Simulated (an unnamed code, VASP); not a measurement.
Two plane-wave programs on CsH

```
CELL_PARAMETERS angstrom
3.85375 0.00000 0.00000
0.00000 3.85375 0.00000
0.00000 0.00000 3.85375
ATOMIC_POSITIONS crystal
Cs 0.00000 0.00000 0.00000
H 0.50000 0.50000 0.50000
```

The cell comes from a database or a generator and needn't be the stable form of this composition.

Alike in both runs: functional PBE; k mesh 6 × 6 × 6; occupations gaussian, width 0.02 eV; no spin polarisation.

The unnamed code relaxed the structure, and its values are those at the end. VASP's run is a single point on that final structure, the one shown.

|  | VASP | unnamed code |
| --- | --- | --- |
| version | VASP 6.6.1 | unnamed code |
| potentials or method | VASP PAW PBE potentials, release 64 (Cs_sv, H) | scalar-relativistic, plane waves, PAW |
| plane-wave cutoff (eV) | 520 | 420 |
| valence electrons in the cell | 10 | 10 |

```tsv
	VASP	unnamed code	unnamed code less VASP
gap on the k mesh at the Fermi level (eV)	2.58	2.61	+0.034
least direct gap on the mesh (eV)	2.74	2.77	+0.033
pressure (GPa)	0.0	0.0	-0.03
```

Caveats: spin-orbit coupling is left out, which moves the levels of the heavy elements. A k mesh can miss the band edges.
